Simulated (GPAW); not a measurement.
Crystal: MnI2.

```
I Mn
1.0
     4.16000    0.00000    0.00000
    -2.08000    3.60267    0.00000
     0.00000    0.00000    6.82000
I Mn
2 1
Direct
  0.66667 0.33333 0.75000
  0.33333 0.66667 0.25000
  0.00000 0.00000 0.00000
```

Base run:

| Item | Value |
| --- | --- |
| Program | GPAW 26.7.0 |
| Functional | PBEsol |
| Potentials or basis | PAW data sets generated in the run's folder for this functional |
| Cutoff | 600 eV |
| Basis | pw |
| k mesh | 6 × 6 × 3 |
| Occupations | fermi-dirac, width 0.05 eV |
| Spin | collinear spin, ferromagnetic start |
| Starting moments | [0.0, 0.0, 4.0] μB |
| Hubbard terms | Mn d U = 4 eV |

Its results: band gap on the k mesh 2.69 eV, indirect (least direct gap 2.82 eV); pressure -0.9 GPa; net moment 5.00 μB per cell; site moments I +0.03; Mn +4.51 μB; largest force 0.272 eV/Å.

Problem. After a change of settings the same cell gave: band gap on the k mesh 1.59 eV, indirect (least direct gap 1.71 eV); pressure -2.0 GPa; net moment 5.00 μB per cell; site moments I +0.06; Mn +4.35 μB; largest force 0.450 eV/Å. Which change was it?
A. hubbard terms from Mn d U = 4 eV to Mn d U = 1 eV
B. hubbard terms from Mn d U = 4 eV to none
C. hubbard terms from Mn d U = 4 eV to Mn d U = 8 eV
D. k mesh from 6 × 6 × 3 to 7 × 7 × 4; hubbard terms from Mn d U = 4 eV to none

Solution. A.

Caveats: spin-orbit coupling is left out, which moves the levels of the heavy elements; the cell's inner coordinates are idealised or old, which leaves forces on the atoms; this functional lacks dispersion, which binds the layers, so the pressure and a relaxed spacing across them are unreliable.

Not every run made on this cell is shown here.

Wall-clock times with 3 atoms in the input: PBEsol single point, 81 s on one thread of Arm Neoverse V2; PBEsol band structure, 3.9 min on one thread of Arm Neoverse V1; PBEsol+U band structure (6 runs), 3.9 to 4 min each on one thread of Arm Neoverse V1. The times give a sense of scale, and aren't a controlled comparison. The hosts were shared, so the times are rough.
